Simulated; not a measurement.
NaYbS2, relaxation

The command:

```bash
dft run input.yaml --threads 2 --pin off --max-ram 3584MiB --backend cpu --events-out ev --progress --plain --runs-dir out
```

The input file (plane waves):

```yaml
crystal:
  lattice:
    - [3.929947, 0.0, 0.0]
    - [-1.964973, 3.403435, 0.0]
    - [-1.964973, 1.134478, 6.627146]
  atoms:
    - { symbol: Yb, position: [0.0, 0.0, 0.0], spin: 1, spin_axis: [-0.28052, 0.16196, 0.94609] }
    - { symbol: S, position: [0.25723, 0.74277, 0.77169] }
    - { symbol: S, position: [0.74277, 0.25723, 0.22831] }
    - { symbol: Na, position: [0.5, 0.5, 0.5] }
kpoints:
  mp_grid: { grid: [5, 5, 5], shift: [0, 0, 0] }
magnetization:
  noncollinear: true
  spin_orbit: true
scf:
  occupations: { method: methfessel_paxton, width: 0.1032 }
  lower_state_search: "off"
hamiltonian:
  pseudopotentials: { kind: paw_fr }
  xc: pbe
basis:
  ecutwfc: 420
  fft_grid_basis: typed
relax:
  max_steps: 60
  cell: { p_target: 0.0 }
output:
  forces: true
  stress: true
  eigenvalues: true
  bader: true
  populations: true
  elf: true
  write_potential: true
  volumetric_format: npy
  dos:
    e_range: [-12, 8]
    de: 0.05
    projected: { site_lists: { Na: [Na], S: [S], Yb: [Yb] } }
    method: { smearing: { sigma: 0.1, scheme: gaussian } }
checkpoint:
  read: saved_state
```

Origin of the cell: a database entry, scaled a little.

The saved state is a converged single point of the same cell, with its larger moments on Yb1 (non-collinear).

Steps («new basis» is an SCF on plane waves selected anew at the same cell):

| step | ΔF (meV/atom) | max force component (eV/Å) | P (GPa) | volume (Å³) | SCF iterations | step was |
| --- | --- | --- | --- | --- | --- | --- |
| 1 | 0.0 | 0.125 | 0.29 | 88.64 | 26 | accepted |
| 2 | -0.6 | 0.095 | 0.36 | 89.44 | 18 | accepted |
| 3 | -1.0 | 0.007 | 0.10 | 89.61 | 15 | accepted |
| 4 | -1.0 | 0.001 | 0.01 | 89.76 | 10 | accepted |
| 5 | -1.0 | 0.001 | 0.01 | 89.76 | 13 | new basis |

The starting structure.

Space group R-3m (No. 166); the run's cell has a = 3.930 Å, b = 3.930 Å, c = 7.005 Å, α = 73.71°, β = 106.29°, γ = 120.00°. Shortest distances: S–Yb 2.73 Å, Na–S 2.90 Å.

The relaxed structure.

Space group R-3m (No. 166); the run's cell has a = 3.943 Å, b = 3.943 Å, c = 7.046 Å, α = 73.75°, β = 106.25°, γ = 120.00°. Shortest distances: S–Yb 2.72 Å, Na–S 2.92 Å.

```
CELL_PARAMETERS angstrom
3.94267 0.00000 0.00000
-1.97133 3.41445 0.00000
-1.97134 1.13815 6.66791
ATOMIC_POSITIONS crystal
Yb 0.00000 0.00000 0.00000
S 0.25845 0.74155 0.77535
S 0.74155 0.25845 0.22465
Na 0.50000 0.50000 0.50000
```

* Free energy lowered by: 1.0 meV/atom
* Volume change: 1.27 %
* Final pressure: 0.01 GPa
* Relaxation steps listed: 5
* Total moment: 0.26 μB

Caveats: f shells without a U or exact exchange are poorly placed; the k mesh is coarse if the cell is a metal; the relaxation held the start's symmetry, so the end may be a saddle point.

The run took 11 min on 2 threads of Arm Neoverse V1, on a shared host, peak memory 0.97 GiB, from a saved density.
